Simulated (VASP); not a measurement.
# CsBr (Pm-3m) in VASP: a series of runs, part 2 of 2

VASP 6.6.1. The steps go on from the part before.

## Step 4: Single point, PBE

Contents of INCAR:

```
SYSTEM = CsBr
PREC     = Accurate       ! precision mode
ENCUT    = 900            ! plane-wave cutoff, eV
EDIFF    = 1E-8           ! SCF threshold, eV
ISMEAR   = 0              ! smearing method
SIGMA    = 0.02           ! smearing width, eV
LREAL    = .FALSE.        ! projectors in reciprocal space
LASPH    = .TRUE.         ! aspherical terms in the spheres
NELM     = 100            ! most SCF steps
ALGO     = Normal         ! electronic algorithm
ISIF     = 2              ! what is computed and relaxed
LWAVE    = .FALSE.        ! write WAVECAR
LCHARG   = .FALSE.        ! write CHGCAR
GGA      = PE             ! functional
ADDGRID  = .FALSE.
```

Contents of KPOINTS:

```
regular mesh
0
G
  9 9 9
  0 0 0
```

Contents of POSCAR:

```
CsBr
1.0
    4.3256222200      0.0000000000      0.0000000000
    0.0000000000      4.3256222200      0.0000000000
    0.0000000000      0.0000000000      4.3256222200
Cs Br
1 1
Direct
    0.0000000000      0.0000000000      0.0000000000
    0.5000000000      0.5000000000      0.5000000000
```

Potentials or basis: VASP PAW PBE potentials, release 64 (Cs_sv, Br).

Command:

```
$ cat potpaw_PBE.64/Cs_sv/POTCAR potpaw_PBE.64/Br/POTCAR > POTCAR
$ mpirun -np 1 vasp_std > vasp.out
```

OUTCAR:

```text
SYSTEM = CsBr
   PREC = Accurate
   ENCUT = 900
   EDIFF = 1E-8
   ISMEAR = 0
   LREAL = .FALSE.
   LASPH = .TRUE.
   NELM = 100
   ISIF = 2
   GGA = PE

 ion  position               nearest neighbor table
   1  0.000  0.000  0.000-
   2  0.500  0.500  0.500-

  LATTYP: Found a simple cubic cell.
 ALAT       =     4.3256222200

  Lattice vectors:

 A1 = (   4.3256222200,   0.0000000000,   0.0000000000)
 A2 = (   0.0000000000,   4.3256222200,   0.0000000000)
 A3 = (   0.0000000000,   0.0000000000,   4.3256222200)

Analysis of symmetry for initial positions (statically):
=====================================================================
 Subroutine PRICEL returns:
 Original cell was already a primitive cell.

 Routine SETGRP: Setting up the symmetry group for a
 simple cubic supercell.

 Subroutine GETGRP returns: Found 48 space group operations
 (whereof 48 operations were pure point group operations)
 out of a pool of 48 trial point group operations.

The static configuration has the point symmetry O_h .

Analysis of symmetry for dynamics (positions and initial velocities):
=====================================================================
 Subroutine PRICEL returns:
 Original cell was already a primitive cell.

 Routine SETGRP: Setting up the symmetry group for a
 simple cubic supercell.

 Subroutine GETGRP returns: Found 48 space group operations
 (whereof 48 operations were pure point group operations)
 out of a pool of 48 trial point group operations.

The dynamic configuration has the point symmetry O_h .

 Subroutine INISYM returns: Found 48 space group operations
 (whereof 48 operations are pure point group operations),
 and found     1 'primitive' translations

----------------------------------------------------------------------------------------

                                     Primitive cell

  volume of cell :      80.9368

  direct lattice vectors                    reciprocal lattice vectors
     4.325622220  0.000000000  0.000000000     0.231180614  0.000000000  0.000000000
     0.000000000  4.325622220  0.000000000     0.000000000  0.231180614  0.000000000
     0.000000000  0.000000000  4.325622220     0.000000000  0.000000000  0.231180614

  length of vectors
     4.325622220  4.325622220  4.325622220     0.231180614  0.231180614  0.231180614

  position of ions in fractional coordinates (direct lattice)
     0.000000000  0.000000000  0.000000000
     0.500000000  0.500000000  0.500000000

  ion indices of the primitive-cell ions
   primitive index   ion index
                 1           1
                 2           2

----------------------------------------------------------------------------------------

 KPOINTS: regular mesh

Automatic generation of k-mesh.
 Grid dimensions read from file:
 generate k-points for:    9    9    9

 Generating k-lattice:

  Cartesian coordinates                     Fractional coordinates (reciprocal lattice)
     0.025686735  0.000000000  0.000000000     0.111111111  0.000000000  0.000000000
     0.000000000  0.025686735  0.000000000     0.000000000  0.111111111  0.000000000
     0.000000000  0.000000000  0.025686735     0.000000000  0.000000000  0.111111111

  Length of vectors
     0.025686735  0.025686735  0.025686735

  Shift w.r.t. Gamma in fractional coordinates (k-lattice)
     0.000000000  0.000000000  0.000000000

 Subroutine IBZKPT returns following result:
 ===========================================

 Found     35 irreducible k-points:

 Following reciprocal coordinates:
            Coordinates               Weight
  0.000000  0.000000  0.000000      1.000000
  0.111111  0.000000  0.000000      6.000000
  0.222222  0.000000  0.000000      6.000000
  0.333333  0.000000  0.000000      6.000000
  0.444444  0.000000  0.000000      6.000000
  0.111111  0.111111  0.000000     12.000000
[... 16 lines left out ...]
  0.333333  0.333333  0.111111     24.000000
  0.444444  0.333333  0.111111     48.000000
 [... further k-points ...]
   k-points           NKPTS =     35   k-points in BZ     NKDIM =     35   number of bands    NBANDS=     12
   number of dos      NEDOS =    301   number of ions     NIONS =      2
   total plane-waves  NPLWV =  74088
   dimension x,y,z NGX =    42 NGY =   42 NGZ =   42
   dimension x,y,z NGXF=    84 NGYF=   84 NGZF=   84
   ions per type =               1   1
   NGX,Y,Z   is equivalent  to a cutoff of  16.14, 16.14, 16.14 a.u.
   NGXF,Y,Z  is equivalent  to a cutoff of  32.28, 32.28, 32.28 a.u.
 SYSTEM =  CsBr
   PREC   = accura    normal or accurate (medium, high low for compatibility)
   ISTART =      0    job   : 0-new  1-cont  2-samecut
   ICHARG =      2    charge: 1-file 2-atom 10-const
   ISPIN  =      1    spin polarized calculation?
   LNONCOLLINEAR =      F non collinear calculations
   LSORBIT =      F    spin-orbit coupling
   LASPH  =      T    aspherical Exc in radial PAW
   ENCUT  =  900.0 eV  66.15 Ry    8.13 a.u.  10.58 10.58 10.58*2*pi/ulx,y,z
   NELM   =    100;   NELMIN=  2; NELMDL= -5     # of ELM steps
   EDIFF  = 0.1E-07   stopping-criterion for ELM
   LREAL  =      F    real-space projection
   EDIFFG = 0.1E-06   stopping-criterion for IOM
   NSW    =      0    number of steps for IOM
   IBRION =     -1    ionic relax: 0-MD 1-quasi-New 2-CG
   NFREE  =      0    steps in history (QN), initial steepest desc. (CG)
   ISIF   =      2    stress and relaxation
   ISYM   =      2    0-nonsym 1-usesym 2-fastsym
   POTIM  = 0.5000    time-step for ionic-motion
   TEBEG  =    0.0;   TEEND  =   0.0 temperature during run
   PSTRESS=    0.0 pullay stress
   NELECT =      16.0000    total number of electrons
   NUPDOWN=      -1.0000    fix difference up-down
   EMIN   =  10.00;   EMAX   =-10.00  energy-range for DOS
   EFERMI =   0.00;   METHOD = LEGACY
   ISMEAR =     0;   SIGMA  =   0.02  broadening in eV -4-tet -1-fermi 0-gaus
   EFERMI_NEDOS =   21; number of points for ismear=-14 and -15
   IALGO  =     38    algorithm
   IMIX   =      4    mixing-type and parameters
     AMIX     =   0.40;   BMIX     =  1.00
     AMIX_MAG =   1.60;   BMIX_MAG =  1.00
  volume/ion in A,a.u.               =      40.47       273.09
  Fermi-wavevector in a.u.,A,eV,Ry     =   0.953673  1.802181 12.374397  0.909493
  Thomas-Fermi vector in A             =   2.082350
   LORBIT       =      0    0 simple, 1 ext, 2 COOP (PROOUT), +10 PAW based schemes
   GGA     = PE    functional components
   LHFCALC =     F    Hartree Fock is set to
   AEXX    =    0.0000 exact exchange contribution
   IVDW    =     0    specifies the selected vdW correction
   LEPSILON=     F    determine dielectric tensor
   LRPA    =     F    only Hartree local field effects (RPA)
 non-spin polarized calculation
 Gauss-broadening in eV      SIGMA  =   0.02
  energy-cutoff  :      900.00
  volume of cell :       80.94
 maximum number of plane-waves:      4983
   NGX = 21   NGY = 21   NGZ = 21

 number of electron      16.0000001 magnetization

 Free energy of the ion-electron system (eV)
  ---------------------------------------------------
  ext. energy  EPLUGINS =         0.00000000
  ---------------------------------------------------
  free energy    TOTEN  =        -6.01635533 eV

  energy without entropy =       -6.01635533  energy(sigma->0) =       -6.01635533

 E-fermi :  -0.3099     XC(G=0):  -7.9522

 val. band max:       -0.4394978683   @ k =   0.0000   0.0000   0.0000
 cond. band min:       3.9786838427   @ k =   0.0000   0.0000   0.0000
 fundamental gap:      4.4181817110
 Fermi energy:        -0.3098584686

 k-point     1 :       0.0000    0.0000    0.0000
  band No.  band energies     occupation
      1     -20.2507      2.00000
      2     -12.7677      2.00000
      3      -6.8545      2.00000
      4      -6.8545      2.00000
      5      -6.8545      2.00000
      6      -0.4395      2.00000
      7      -0.4395      2.00000
      8      -0.4395      2.00000
      9       3.9787      0.00000
     10       4.5075      0.00000
     11       4.5075      0.00000
     12       8.6020      0.00000
[... 331 lines left out ...]
 k-point    24 :       0.4444    0.3333    0.1111
  band No.  band energies     occupation
      1     -20.1689      2.00000
      2     -12.6919      2.00000
      3      -7.3294      2.00000
      4      -7.2310      2.00000
      5      -6.7869      2.00000
      6      -1.1898      2.00000
      7      -0.9951      2.00000
      8      -0.5886      2.00000
      9       5.3767      0.00000
     10       5.6399      0.00000
     11       7.0230      0.00000
     12       7.1934      0.00000

 [... further k-points ...]

------------------------ aborting loop because EDIFF is reached ----------------------------------------

  FORCE on cell =-STRESS in cart. coord.  units (eV):
  Direction    XX          YY          ZZ          XY          YZ          ZX
  --------------------------------------------------------------------------------------
  -------------------------------------------------------------------------------------
  Total        0.3300294      0.3300294      0.3300294     -0.0000000      0.0000000     -0.0000000
  in kB        6.5330721      6.5330721      6.5330721     -0.0000000      0.0000000     -0.0000000
  external PRESSURE =       6.5330721 kB  Pullay stress =       0.0000000 kB

 VOLUME and BASIS-vectors are now :
 -----------------------------------------------------------------------------
  energy-cutoff  :      900.00
  volume of cell :       80.94
      direct lattice vectors                 reciprocal lattice vectors
     4.325622220  0.000000000  0.000000000     0.231180614  0.000000000  0.000000000
     0.000000000  4.325622220  0.000000000     0.000000000  0.231180614  0.000000000
     0.000000000  0.000000000  4.325622220     0.000000000  0.000000000  0.231180614

 POSITION                                       TOTAL-FORCE (eV/Angst)
 -----------------------------------------------------------------------------------
      0.00000      0.00000      0.00000         0.000000      0.000000      0.000000
      2.16281      2.16281      2.16281         0.000000      0.000000      0.000000
 -----------------------------------------------------------------------------------
    total drift:                                0.000000      0.000000     -0.000000

  FREE ENERGIE OF THE ION-ELECTRON SYSTEM (eV)
  ---------------------------------------------------
  free  energy   TOTEN  =        -6.0163553255 eV

  energy  without entropy=       -6.0163553255  energy(sigma->0) =       -6.01635533
```

It took 84 s on 1 thread of AMD EPYC 7R13 (Zen 3), shared host; peak memory 0.27 GiB.

What came out:

```
Free energy            : -6.0164 eV
Pressure               : 0.7 GPa
Band gap on the k mesh : 4.42 eV, direct
```

Levels at points of the mesh, in eV from the valence-band top:
| k point | band 5 | band 6 | band 7 | band 8 | band 9 | band 10 | band 11 | band 12 |
| --- | --- | --- | --- | --- | --- | --- | --- | --- |
| (0.00, 0.00, 0.00) | -6.42 | 0.00 | 0.00 | 0.00 | 4.42 | 4.95 | 4.95 | 9.04 |

Caveat: spin-orbit coupling is left out, which moves the levels of the heavy elements; an odd mesh through Γ misses points on the zone boundary, where band edges often lie.

## Step 5: The reference run

An earlier run on the cell as given: functional PBE; potentials or basis VASP PAW PBE potentials, release 64 (Cs_sv, Br); cutoff 520 eV; k mesh 6 × 6 × 6; occupations fermi-dirac, width 0.05 eV; no spin polarisation.

- Pressure: 0.6 GPa
- Band gap on the k mesh: 4.41 eV, indirect (least direct gap 4.42 eV)

## Step 6: The runs side by side

```csv
potentials or basis,k mesh,cutoff (eV),smearing,mesh quality,gap on the mesh (eV),pressure (GPa)
"VASP PAW PBE potentials, release 64 (Cs_sv_GW, Br_GW)",3 × 3 × 3,450,gaussian 0.02 eV,coarse,4.42,0.6
"VASP PAW PBE potentials, release 64 (Cs_sv_GW, Br_GW)",4 × 4 × 4,500,gaussian 0.02 eV,not flagged,4.41,0.6
"VASP PAW PBE potentials, release 64 (Cs_sv, Br)",9 × 9 × 9,900,gaussian 0.02 eV,not flagged,4.42,0.7
"VASP PAW PBE potentials, release 64 (Cs_sv, Br)",6 × 6 × 6,520,fermi-dirac 0.05 eV,not flagged,4.41,0.6
```

Alike in all rows: task single point; level PBE; no spin polarisation; cell as given.

Caveats: some runs use coarse meshes; spin-orbit coupling is left out, which moves the levels of the heavy elements; an odd mesh through Γ misses points on the zone boundary, where band edges often lie (some runs).

Absolute energies hang on the potentials; compare differences alone.
